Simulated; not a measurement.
The cell is the one relaxed in the Materials Project (mp-11541), not relaxed further here; entries there can be hypothetical.

Input and log of a run on ZrOs: DFT, PBE, all-electron LAPW, scalar-relativistic.

```yaml
crystal:
  lattice:
    - [3.27648544, 0.0, 0.0]
    - [0.0, 3.27648544, 0.0]
    - [0.0, 0.0, 3.27648544]
  atoms:
    - { symbol: Zr, position: [0.5, 0.5, 0.5] }
    - { symbol: Os, position: [0.0, 0.0, 0.0] }
kpoints:
  mp_grid: { grid: [11, 11, 11] }
  band_path:
    path:
      - [0.0, 0.0, 0.0]
      - [0.0, 0.5, 0.0]
      - [0.5, 0.5, 0.0]
      - [0.0, 0.0, 0.0]
      - [0.5, 0.5, 0.5]
      - [0.0, 0.5, 0.0]
      - [0.5, 0.5, 0.5]
      - [0.5, 0.5, 0.0]
    npoints: 8
scf:
  occupations: { method: fermi_dirac, width: 0.05 }
hamiltonian:
  xc: pbe
  pseudopotentials: { kind: all_electron, lapw: { basis_error: 0.00025 } }
output:
  forces: true
  stress: true
  eigenvalues: true
  fatbands: true
  populations: true
  dos: { projected: true, de: 0.2, e_range: [-14, 8] }
```

Output:

```
Zr: projections on atomic orbitals take those of the free atom 1s2 2s2 2p6 3s2 3p6 3d10 4s2 4p6 4d2 5s2, of charge +0.00 (hamiltonian.pseudopotentials.projection_atoms)
Os: projections on atomic orbitals take those of the free atom 1s2 2s2 2p6 3s2 3p6 3d10 4s2 4p6 4d10 4f14 5s2 5p6 5d6 6s2, of charge +0.00 (hamiltonian.pseudopotentials.projection_atoms)
LAPW: plane waves up to 8.403 Å⁻¹, error target 2.5e-4 eV per atom; small_component_spin mean_spin; Zr in spheres of 1.365 Å, 30 of its electrons in bands, Dirac shells []; Os in spheres of 1.472 Å, 40 of its electrons in bands, Dirac shells []
Engine: dft
Pseudopotentials: kind: all_electron
Pseudopotential: Zr, LAPW, valence charge 30, Koelling and Harmon's equation, gaussian nucleus
Pseudopotential: Os, LAPW, valence charge 40, Koelling and Harmon's equation, gaussian nucleus
Functional definition: PBE
  parameter kappa = 0.804
  parameter beta = 0.06672455060314922
  exchange = pbe_x(kappa = kappa, mu = beta*pi^2/3)
  correlation = pbe_c(beta = beta)
Crystal: 2 atoms, lattice volume = 35.174 Å³
Basis set: ecut = 269.0163515473388 eV, 365 PW (Γ), exchange–correlation at level 2
Bands: 42, of which v1, the nominal top of the filled ones, is band 35 counted from 1 (34 counted from 0)
Symmetry: 48 space group operations
Space group: Pm-3m (ITA 221), of the structure as read, at distance tolerance 3.3e-5 Å
k-points: 56 of 1331
Non-local potential: Zr, projectors of the file, none
Non-local potential: Os, projectors of the file, none
Initial density: superposition of atomic densities (chi_scale 0.1, normalization cell, long waves kept (reshape's long-wave potential 0.00 eV rms))
Initial wavefunctions: plane waves of lowest kinetic energy (no species holds an atomic orbital)
Functional: x = pbe(κ = 0.804, μ = 0.2195149727645171), c = pbe(β = 0.06672455060314922)
iter 1 solved again at ethr=5.24e-4 eV; its pass at ethr=1.00e-1 eV (dr2=3.67e-1 eV) is discarded
SCF iter   1: F=—  HF=-567354.348143 eV  |F-HF|=—  |Δ(HF+E_count)|=         —  Δρ=2.80e-2  dr2=3.67e-1  ethr=5.24e-4  ⟨swp⟩=2.5  Hψ=14413  notcnv=0
preconditioner: auto → Kerker (q_TF=auto, 3.060 Å⁻¹)  [metal: Δε(μ)=0.084 eV  Ē_g=15.295 eV  σ=0.050 eV  W_gap=0.38  n_scr=18 (ndim 8)  ℏωp=26.6 eV  f_vac=0.000  D(μ)=0.52/eV (n_scr^D=0)]
SCF iter   2: F=—  HF=-567354.154921 eV  |F-HF|=—  |Δ(HF+E_count)|=   1.93e-1  Δρ=1.97e-2  dr2=2.45e-1  ethr=5.24e-4  ⟨swp⟩=2.0  Hψ=7438  notcnv=0
SCF iter   3: F=—  HF=-567354.161558 eV  |F-HF|=—  |Δ(HF+E_count)|=   6.64e-3  Δρ=1.09e-2  dr2=3.81e-2  ethr=3.50e-4  ⟨swp⟩=2.0  Hψ=7083  notcnv=0
SCF iter   4: F=—  HF=-567354.113748 eV  |F-HF|=—  |Δ(HF+E_count)|=   4.78e-2  Δρ=9.06e-3  dr2=5.83e-2  ethr=5.44e-5  ⟨swp⟩=2.0  Hψ=7177  notcnv=0
SCF iter   5: F=—  HF=-567354.110091 eV  |F-HF|=—  |Δ(HF+E_count)|=         —  Δρ=2.66e-3  dr2=4.46e-3  ethr=5.44e-5  ⟨swp⟩=2.0  Hψ=6413  notcnv=0
the basis was enlarged: its passes take 1008.3 KiB over the memory plan, 1 of 1 planned eigensolver slots
iter 6 solved again at ethr=5.69e-7 eV; its pass at ethr=6.37e-6 eV (dr2=3.99e-4 eV) is discarded
SCF iter   6: F=—  HF=-567354.110145 eV  |F-HF|=—  |Δ(HF+E_count)|=   5.37e-5  Δρ=9.97e-4  dr2=3.98e-4  ethr=5.69e-7  ⟨swp⟩=2.0  Hψ=11878  notcnv=0
SCF iter   7: F=—  HF=-567354.110117 eV  |F-HF|=—  |Δ(HF+E_count)|=   2.78e-5  Δρ=5.88e-4  dr2=1.82e-4  ethr=5.69e-7  ⟨swp⟩=2.0  Hψ=7055  notcnv=0
SCF iter   8: F=—  HF=-567354.110096 eV  |F-HF|=—  |Δ(HF+E_count)|=   2.12e-5  Δρ=2.27e-4  dr2=2.25e-5  ethr=2.60e-7  ⟨swp⟩=2.0  Hψ=7055  notcnv=0
SCF iter   9: F=—  HF=-567354.110097 eV  |F-HF|=—  |Δ(HF+E_count)|=   8.42e-7  Δρ=3.29e-5  dr2=3.07e-7  ethr=3.22e-8  ⟨swp⟩=2.0  Hψ=7055  notcnv=0
SCF iter  10: F=-567354.110097 eV  HF=-567354.110097 eV  |F-HF|=6.64e-9  |Δ(HF+E_count)|=   8.06e-8  Δρ=1.18e-5  dr2=4.43e-8  ethr=4.38e-10  ⟨swp⟩=2.0  Hψ=7057  notcnv=0
SCF 1 converged in 10 iterations: F = -567354.110097 eV  dr2 = 4.43e-8
NSCF: frozen V_eff on 57 k-points
SCF converged after 10 iterations
Free energy (F): -567354.110097 eV
Harris-Foulkes:  -567354.110097 eV  (|F-HF|=6.64e-9)
Internal energy: -567354.105232 eV  (E = F + TS)
E sigma→0 (E₀):  -567354.107664 eV
Entropy (-TS):   -0.004865 eV (-2.432 meV/atom)
Fermi energy:    23.359104 eV
--- Per-component energies (eV) ---
  E_band       = -6772.457573
  E_kinetic    = 630463.107922
  E_xc         = -12370.825777
  E_electrostatic = -1185446.387378  (all electrons and nuclei)
  E_smearing   = -0.004865  (= −TS)
  E_closure    = 0.000000  (closes the sum)
  E_atoms      = -567334.722843  (free atoms, spherical and without spin; not in F)
  Σ components = -567354.110097   (vs F -567354.110097, Δ=0.00e0)
  Basis errors (estimates in eV, not in F): energy 5.6e-5 per atom: plane waves 4.7e-5 (2.5e-5 summed), levels above the bands 9.9e-73, relativity 1.3e-8, radial functions 8.8e-6, core shells 6.4e-8; eigenvalues (radial functions only) 7.5e-7; not estimated: angular momenta, meshes, grids; target (lapw.basis_error) 2.5e-4; muffin-tin radii Zr 1.365 Å, Os 1.472 Å
--- Forces (eV/Å), atoms counted from 1 ---
  atom   1  Zr    -0.00000000     0.00000000    -0.00000000
  atom   2  Os    -0.00000000    -0.00000000    -0.00000000
  max |Σ_I F_I| component: 1.89e-29 eV/Å
--- Stress (GPa, compression-positive) ---
        1.147952      -0.000000       0.000000
       -0.000000       1.147952       0.000000
        0.000000       0.000000       1.147952
  P = ⅓ Tr σ = 1.1480 GPa (11.480 kbar)
--- Band table (eV; the first three rows and the last of 56) ---
  k-point 0: bands = ["-375.1975", "-288.0789", "-288.0789", "-288.0789", "-243.5818", "-243.5818", "-243.5030", "-243.5030", "-243.5030", "-145.2439", "-145.2439", "-145.2354", "-145.2354", "-145.2354", "-62.4699", "-25.3368", "-23.1198", "-23.1198", "-23.1198", "-23.0756", "-23.0756", "-23.0756", "-23.0203", "-21.8820", "-21.8820", "-21.8820", "-3.2007", "-3.2007", "-3.2007", "15.5202", "18.3421", "18.3421", "21.8692", "21.8692", "21.8692", "25.5617", "25.5617", "28.5450", "28.5450", "28.5450", "31.3939", "31.3939"]
  k-point 1: bands = ["-375.1975", "-288.0789", "-288.0789", "-288.0789", "-243.5818", "-243.5818", "-243.5030", "-243.5030", "-243.5030", "-145.2439", "-145.2439", "-145.2354", "-145.2354", "-145.2354", "-62.4697", "-25.3354", "-23.1199", "-23.1197", "-23.1197", "-23.0756", "-23.0756", "-23.0756", "-23.0203", "-21.8857", "-21.8814", "-21.8814", "-3.2423", "-3.1996", "-3.1996", "15.6989", "18.4253", "18.4829", "21.8475", "21.8475", "21.9243", "25.3310", "25.6388", "27.8460", "27.8460", "28.4100", "30.8459", "32.2815"]
  k-point 2: bands = ["-375.1975", "-288.0789", "-288.0789", "-288.0789", "-243.5818", "-243.5818", "-243.5030", "-243.5030", "-243.5030", "-145.2439", "-145.2439", "-145.2354", "-145.2354", "-145.2354", "-62.4693", "-25.3317", "-23.1201", "-23.1197", "-23.1197", "-23.0757", "-23.0755", "-23.0755", "-23.0203", "-21.8954", "-21.8796", "-21.8796", "-3.3522", "-3.1966", "-3.1966", "16.2123", "18.6699", "18.8666", "21.7993", "21.7993", "22.0811", "24.7171", "25.8059", "26.6914", "26.6914", "28.0460", "29.6841", "33.9996"]
  k-point 55: bands = ["-375.1975", "-288.0789", "-288.0789", "-288.0789", "-243.5818", "-243.5818", "-243.5030", "-243.5030", "-243.5030", "-145.2439", "-145.2439", "-145.2354", "-145.2354", "-145.2354", "-62.4637", "-25.2266", "-23.1209", "-23.1209", "-23.1209", "-23.0750", "-23.0750", "-23.0750", "-23.0196", "-21.9413", "-21.9411", "-21.9411", "-3.5768", "-3.5768", "-3.5739", "20.3122", "20.5184", "20.5184", "21.3222", "21.3417", "21.3417", "24.1140", "24.1140", "27.6691", "28.4625", "28.4625", "33.2035", "34.0386"]
--- Löwdin populations: 2 sites ---
  site symbol       q [e]
     0     Zr     39.8690
     1     Os     75.9144
  spilling = 0.001867 (of n_electrons = 116.000000)
```

Timing: the run behind this (2 atoms in its input) took 26 s of wall time on one thread (processor not recorded). The program was a development build.
